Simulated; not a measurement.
# GdAl2 (Fd-3m): reference runs

How does GdAl2 come out in PBEsol? The cell is run as given and disturbed.

Program: an electronic-structure code. These are calculated values, not measurements. Logs are shortened: lines on timing, memory, paths and dates and some standing lists are left out, and cuts for length are marked.

### 1 The structure

It takes space group Fd-3m (No. 227, cubic). Conventional cell: a = 7.884 Å, b = 7.884 Å, c = 7.884 Å, α = 90.00°, β = 90.00°, γ = 90.00°. Around Gd (site symmetry -43m) lie 12 Al at 3.27 Å and 4 Gd at 3.41 Å. Around Al (site symmetry -3m) lie 6 Al at 2.79 Å.

The cell comes from a database or a generator and needn't be the stable form of this composition.

### 2 Single point, PBEsol, collinear spin, ferromagnetic start

File input.yaml:

```yaml
crystal:
  lattice:
    - [0.0, 3.9421939115, 3.9421939115]
    - [3.9421939115, 0.0, 3.9421939115]
    - [3.9421939115, 3.9421939115, 0.0]
  atoms:
    - { symbol: Gd, position: [0.25, 0.25, 0.25], spin: 7.0 }
    - { symbol: Gd, position: [0.0, 0.0, 0.0], spin: 7.0 }
    - { symbol: Al, position: [0.625, 0.625, 0.125] }
    - { symbol: Al, position: [0.625, 0.125, 0.625] }
    - { symbol: Al, position: [0.125, 0.625, 0.625] }
    - { symbol: Al, position: [0.625, 0.625, 0.625] }
hamiltonian:
  xc: pbesol
  pseudopotentials: { kind: paw }
magnetization:
  spin_polarized: true
kpoints:
  mp_grid: { grid: [6, 6, 6] }
scf:
  occupations: { method: fermi_dirac, width: 0.05 }
output:
  forces: true
  stress: true
  eigenvalues: true
```

Potentials or basis: built-in PAW.

Command:

```bash
dft run input.yaml --threads 2 --pin off --max-ram 5632MiB --backend cpu --events-out ev --progress --plain --runs-dir out
```

Output:

```text
Warning: RAYON_NUM_THREADS=2 ignored (pool sized by the plan → 2); use --threads N
Engine: dft, aarch64-unknown-linux-gnu
Pseudopotentials: kind: paw
Pseudopotential: Gd, paw, valence charge 18, recommended cutoff 420 eV (normal), Gd.paw
Pseudopotential: Al, paw, valence charge 3, recommended cutoff 420 eV (normal), Al.paw
Functional definition: PBEsol
  exchange = pbesol_x
  correlation = pbesol_c
Crystal: 6 atoms, lattice volume = 122.530 Å³
Basis set: ecut = 420 eV, 2421 PW (Γ), exchange–correlation on 80×80×80 points (8 copies of the dense FFT grid, shifted against one another)
Bands: 38, of which v1, the nominal top of the filled ones, is band 24 counted from 1 (23 counted from 0)
Symmetry: 48 space group operations
Space group: Fd-3m (ITA 227), of the structure as read, at distance tolerance 5.0e-5 Å
Magnetic group: BNS 227.128 (UNI 1630), of the structure as read, at distance tolerance 5.0e-5 Å
k-points: 16 of 216
Non-local potential: Gd, projectors of the file, l = 0: 3, l = 1: 2, l = 2: 2, l = 3: 3
Non-local potential: Al, projectors of the file, l = 0: 2, l = 1: 2, l = 2: 1
PAW form: soft (Blöchl's): semilocal exchange-correlation on the pseudo side does not see the compensation charge
PAW frozen core: Gd, regenerated for the run's functional, and the local potential with it (the file was generated under x = pbe(κ = 0.804, μ = 0.2195149727645171), c = pbe(β = 0.06672455060314922))
PAW frozen core: Al, regenerated for the run's functional, and the local potential with it (the file was generated under x = pbe(κ = 0.804, μ = 0.2195149727645171), c = pbe(β = 0.06672455060314922))
PAW one-centre angular grid: Gd, 590 points (default); XC on 64 Gauss nodes
PAW one-centre angular grid: Al, 110 points (default); XC on 64 Gauss nodes
Initial density: superposition of atomic densities (chi_scale 0.1, normalization cell)
Starting moments: Σ|m| = 14 μB on 2 of 6 sites
Initial wavefunctions: pseudopotential atomic-orbital guess
[... 11 lines left out ...]
SCF iter   7: F=—  HF=-20557.420637 eV  |F-HF|=—  |Δ(HF+E_count)|=   3.02e-6  Δρ=3.79e-5 (↑1.70e-5 ↓3.79e-5)  dr2=2.75e-6  dr2_m=3.12e-7  M=14.682 μB ∫|m|=14.856 μB  β_m=0.96  ethr=1.14e-7  ⟨swp⟩=2.1  Hψ=1993  notcnv=0  defer=11
SCF iter   8: F=—  HF=-20557.420643 eV  |F-HF|=—  |Δ(HF+E_count)|=   5.59e-6  Δρ=1.06e-5 (↑7.86e-6 ↓1.06e-5)  dr2=4.04e-7  dr2_m=1.74e-8  M=14.683 μB ∫|m|=14.857 μB  β_m=0.98  ethr=5.73e-9  ⟨swp⟩=2.1  Hψ=2011  notcnv=0  defer=11
SCF iter   9: F=—  HF=-20557.420643 eV  |F-HF|=—  |Δ(HF+E_count)|=   7.22e-8  Δρ=2.17e-6 (↑1.40e-6 ↓2.17e-6)  dr2=3.69e-9  dr2_m=3.02e-9  M=14.683 μB ∫|m|=14.857 μB  β_m=0.98  ethr=8.41e-10  ⟨swp⟩=2.4  Hψ=1849  notcnv=0  defer=11
SCF iter  10: F=-20557.420643 eV  HF=-20557.420643 eV  |F-HF|=3.89e-10  |Δ(HF+E_count)|=   1.95e-9  Δρ=6.27e-7 (↑6.27e-7 ↓5.28e-7)  dr2=4.22e-10  dr2_m=2.45e-10  M=14.683 μB ∫|m|=14.857 μB  ethr=7.68e-12  ⟨swp⟩=4.3  Hψ=4066  notcnv=0
SCF 1 converged in 10 iterations: F = -20557.420643 eV  dr2 = 4.22e-10
SCF converged after 10 iterations
Magnetization: 14.6829 μB (31.3415 up, 16.6585 down)
Absolute magnetization: 14.8570 μB (∫|ρ↑−ρ↓|, with the PAW one-centre terms)
Spin contamination: 0.0638 ħ² per cell (⟨S²⟩ above its minimum at these occupations)
Per-site moments (μB) at R_I (Å): [(7.14548907768233, 1.3483364869496177), (7.1454890776823285, 1.348336486949618), (-0.013990821000505279, 1.1498652196242627), (-0.013990821000503887, 1.1498652196242627), (-0.013990821000504305, 1.1498652196242627), (-0.013990821000502383, 1.1498652196242627)]
Free energy (F): -20557.420643 eV
Harris-Foulkes:  -20557.420643 eV  (|F-HF|=3.89e-10)
Internal energy: -20557.395045 eV  (E = F + TS)
E sigma→0 (E₀):  -20557.407844 eV
Entropy (-TS):   -0.025598 eV (-4.266 meV/atom)
Fermi energy:    10.694889 eV
--- Per-component energies (eV) ---
  E_band       = -32.890466
  E_kinetic    = 901.242736
  E_local      = -5082.415973  (includes V_loc(G=0)·N_el)
  E_nonlocal   = 624.565931
  E_hartree    = 2186.371708
  E_xc         = -622.234906
  E_vxc        = -623.278153  (∫ρ·V_xc dr)
  E_paw        = -14512.669159  (= ΣΔE_a)
  E_vpaw       = -225.747641  (= ΣTr[D̂ρ^β])
  E_aug_tail   = -0.000010  (compensation charges beyond the density's cutoff)
  E_ewald      = -4053.654270
  E_core_change = 1.398898  (= ΣΔE_core)
  E_smearing   = -0.025598  (= −TS)
  E_closure    = 0.000000  (closes the sum)
  Σ components = -20557.420643   (vs F -20557.420643, Δ=0.00e0)
--- Forces (eV/Å), atoms counted from 1 ---
  atom   1  Gd     0.00000000    -0.00000000     0.00000000
  atom   2  Gd     0.00000000    -0.00000000    -0.00000000
  atom   3  Al     0.00000000    -0.00000000     0.00000000
  atom   4  Al    -0.00000000    -0.00000000    -0.00000000
  atom   5  Al     0.00000000    -0.00000000    -0.00000000
  atom   6  Al     0.00000000     0.00000000    -0.00000000
  max |Σ_I F_I| component: 4.63e-18 eV/Å
--- Stress (GPa, compression-positive) ---
       -1.609125       0.000000      -0.000000
       -0.000000      -1.609125       0.000000
        0.000000       0.000000      -1.609125
  P = ⅓ Tr σ = -1.6091 GPa (-16.091 kbar)
--- Band table (eV; the first three rows and the last of 32) ---
  k-point 0 ↑: bands = ["-34.1453", "-34.0606", "-11.7391", "-11.7391", "-11.7391", "-11.4233", "-11.4233", "-11.4233", "1.5388", "6.2544", "6.2554", "6.2554", "6.2554", "6.2906", "6.2906", "6.2906", "6.2914", "6.3628", "6.3628", "6.3628", "6.3874", "6.3874", "6.3874", "7.1364", "7.9635", "7.9635", "7.9635", "8.3208", "8.3208", "8.3208", "8.3834", "8.3834", "11.1793", "13.1981", "13.1981", "13.1981", "14.4668", "14.4668"]
  k-point 1 ↑: bands = ["-34.1411", "-34.0648", "-11.7500", "-11.7500", "-11.7412", "-11.4253", "-11.4123", "-11.4123", "1.7564", "5.8853", "6.2508", "6.2508", "6.2568", "6.2915", "6.3047", "6.3047", "6.3437", "6.3518", "6.3518", "6.3580", "6.3836", "6.3836", "6.3867", "6.5164", "7.4142", "7.4142", "7.6684", "8.4722", "8.4722", "9.1260", "9.1260", "9.2844", "11.8793", "12.7173", "13.1813", "13.1813", "14.0723", "14.0723"]
  k-point 2 ↑: bands = ["-34.1309", "-34.0750", "-11.7698", "-11.7698", "-11.7475", "-11.4271", "-11.3922", "-11.3922", "2.3481", "4.7463", "6.2522", "6.2522", "6.2614", "6.2935", "6.3163", "6.3163", "6.3337", "6.3373", "6.3373", "6.3404", "6.3695", "6.3756", "6.3756", "6.3853", "6.9822", "6.9822", "7.4107", "8.8039", "8.8039", "9.9882", "9.9882", "10.3738", "11.8100", "13.0141", "13.0141", "13.2307", "13.3452", "13.3452"]
  k-point 15 ↓: bands = ["-30.9936", "-30.9936", "-9.5750", "-9.5750", "-9.2951", "-9.2951", "-8.9998", "-8.9998", "3.6774", "3.6774", "6.4765", "6.4765", "8.6595", "8.6595", "9.9772", "9.9772", "10.9752", "10.9752", "11.3060", "11.3060", "11.4390", "11.4390", "11.4445", "11.4445", "11.5038", "11.5038", "11.6067", "11.6067", "11.6722", "11.6722", "11.8067", "11.8067", "12.3880", "12.3880", "13.4079", "13.4079", "14.4571", "14.4571"]
```

Wall time 6.7 s (2 threads of Arm Neoverse V2, shared host); peak memory 0.48 GiB.

What came out:

* Free energy: -20557.4206 eV
* Pressure: -1.6 GPa
* Band gap on the k mesh: none (metal or under the smearing width)
* Net moment: 14.68 μB per cell
* Absolute moment: 14.86 μB per cell
* Site moments: Gd +7.15; Al -0.01 μB

Levels at points of the mesh, in eV from the Fermi level:
Spin up:
| k point | band 30 | band 31 | band 32 | band 33 | band 34 | band 35 |
| --- | --- | --- | --- | --- | --- | --- |
| (0.00, 0.00, 0.00) | -2.37 | -2.31 | -2.31 | 0.48 | 2.50 | 2.50 |
| (0.00, 0.00, -0.50) | -0.63 | -0.35 | -0.35 | 1.81 | 1.81 | 2.14 |
| (0.00, -0.50, -0.50) | -0.15 | 0.31 | 0.31 | 0.64 | 0.64 | 0.99 |
Spin down:
```csv
k point,band 13,band 14,band 15,band 16,band 17,band 18,band 19,band 20
"(0.00, 0.00, 0.00)",-2.68,-2.12,-2.12,-2.12,-1.93,-1.93,0.41,0.69
"(0.00, 0.00, -0.50)",-3.21,-1.51,-1.51,0.10,0.23,0.23,0.56,0.56
"(0.00, -0.50, -0.50)",-3.03,-3.03,-0.14,-0.14,0.41,0.41,0.52,0.52
```

Caveat: spin-orbit coupling is left out, which moves the levels of the heavy elements; without U or exact exchange the f levels are misplaced, which can shift volumes; the PAW data sets come from PBE, with cores solved anew for the run's functional, which leaves a small shift of forces and pressure. The state reached can hang on the start; a lower one may exist.

### 3 Single point, PBEsol, collinear spin, ferromagnetic start (atoms moved at random, drawn with an rms of 0.05 Å)

File input.yaml:

```yaml
crystal:
  lattice:
    - [0.0, 3.9421939115, 3.9421939115]
    - [3.9421939115, 0.0, 3.9421939115]
    - [3.9421939115, 3.9421939115, 0.0]
  atoms:
    - { symbol: Gd, position: [0.252473, 0.259535, 0.243476], spin: 7.0 }
    - { symbol: Gd, position: [-0.000156, 0.003639, -0.000519], spin: 7.0 }
    - { symbol: Al, position: [0.634262, 0.624352, 0.121558] }
    - { symbol: Al, position: [0.625502, 0.125511, 0.623087] }
    - { symbol: Al, position: [0.112506, 0.631493, 0.625698] }
    - { symbol: Al, position: [0.629278, 0.632911, 0.616778] }
hamiltonian:
  xc: pbesol
  pseudopotentials: { kind: paw }
magnetization:
  spin_polarized: true
kpoints:
  mp_grid: { grid: [6, 6, 6] }
scf:
  occupations: { method: fermi_dirac, width: 0.05 }
output:
  forces: true
  stress: true
  eigenvalues: true
```

Potentials or basis: built-in PAW.

Command:

```bash
dft run input.yaml --threads 2 --pin off --max-ram 5632MiB --backend cpu --events-out ev --progress --plain --runs-dir out
```

Output:

```text
Warning: RAYON_NUM_THREADS=2 ignored (pool sized by the plan → 2); use --threads N
[... 2 set-up lines as earlier in the session ...]
[... 87 lines left out ...]
--- Stress (GPa, compression-positive) ---
       -1.489802      -0.032709      -0.024707
       -0.032709      -1.498893       0.045430
       -0.024707       0.045430      -1.476941
  P = ⅓ Tr σ = -1.4885 GPa (-14.885 kbar)
--- Band table (eV; the first three rows and the last of 224) ---
  k-point 0 ↑: bands = ["-34.1470", "-34.0613", "-11.7606", "-11.7405", "-11.7214", "-11.4365", "-11.4247", "-11.4125", "1.5329", "6.2486", "6.2525", "6.2532", "6.2573", "6.2862", "6.2888", "6.2907", "6.2916", "6.3610", "6.3622", "6.3634", "6.3860", "6.3867", "6.3873", "7.1279", "7.8989", "7.9567", "7.9695", "8.3185", "8.3245", "8.3602", "8.3900", "8.3992", "11.1806", "13.1821", "13.1906", "13.2104", "14.4665", "14.4687"]
  k-point 1 ↑: bands = ["-34.1431", "-34.0652", "-11.7703", "-11.7497", "-11.7259", "-11.4364", "-11.4153", "-11.4026", "1.7505", "5.8755", "6.2483", "6.2497", "6.2557", "6.2874", "6.3014", "6.3040", "6.3417", "6.3515", "6.3528", "6.3573", "6.3827", "6.3829", "6.3866", "6.5121", "7.4095", "7.4204", "7.6746", "8.4667", "8.4779", "9.1083", "9.1291", "9.3002", "11.8742", "12.7144", "13.1750", "13.1844", "14.0359", "14.0403"]
  k-point 2 ↑: bands = ["-34.1340", "-34.0744", "-11.7885", "-11.7673", "-11.7361", "-11.4349", "-11.3971", "-11.3841", "2.3420", "4.7391", "6.2501", "6.2515", "6.2586", "6.2893", "6.3116", "6.3123", "6.3303", "6.3385", "6.3397", "6.3425", "6.3694", "6.3751", "6.3758", "6.3853", "6.9780", "6.9893", "7.4125", "8.8134", "8.8154", "9.9755", "10.0032", "10.3858", "11.7942", "12.9397", "12.9732", "13.1953", "13.3448", "13.3585"]
  k-point 111 ↓: bands = ["-31.0222", "-30.9668", "-9.5351", "-9.5054", "-9.4952", "-9.1015", "-9.0641", "-9.0378", "2.9939", "4.1045", "6.9635", "6.9902", "7.4888", "9.1867", "9.1923", "10.7968", "10.9017", "10.9525", "11.2461", "11.2489", "11.3972", "11.4044", "11.4693", "11.5008", "11.5104", "11.5131", "11.5229", "11.5279", "11.5762", "11.5924", "11.6347", "11.6369", "13.0093", "13.1719", "13.2307", "14.2414", "14.3067", "14.6950"]
```

It took 2.1 min on 2 threads of Arm Neoverse V2, shared host; peak memory 1.2 GiB.

Results:

| Property | Result |
| --- | --- |
| Free energy | -20557.3878 eV |
| Pressure | -1.5 GPa |
| Largest force | 0.600 eV/Å |
| Band gap on the k mesh | none (metal or under the smearing width) |
| Net moment | 14.69 μB per cell |
| Absolute moment | 14.86 μB per cell |
| Site moments | Gd +7.14; Al -0.01 μB |

Forces on the atoms (eV/Å):
```
Gd  -0.063  0.050 -0.145
Gd  -0.066 -0.044  0.076
Al   0.209 -0.115 -0.179
Al   0.214 -0.121  0.132
Al  -0.276  0.343  0.408
Al  -0.018 -0.114 -0.292
```

Caveat: spin-orbit coupling is left out, which moves the levels of the heavy elements; without U or exact exchange the f levels are misplaced, which can shift volumes; the PAW data sets come from PBE, with cores solved anew for the run's functional, which leaves a small shift of forces and pressure.
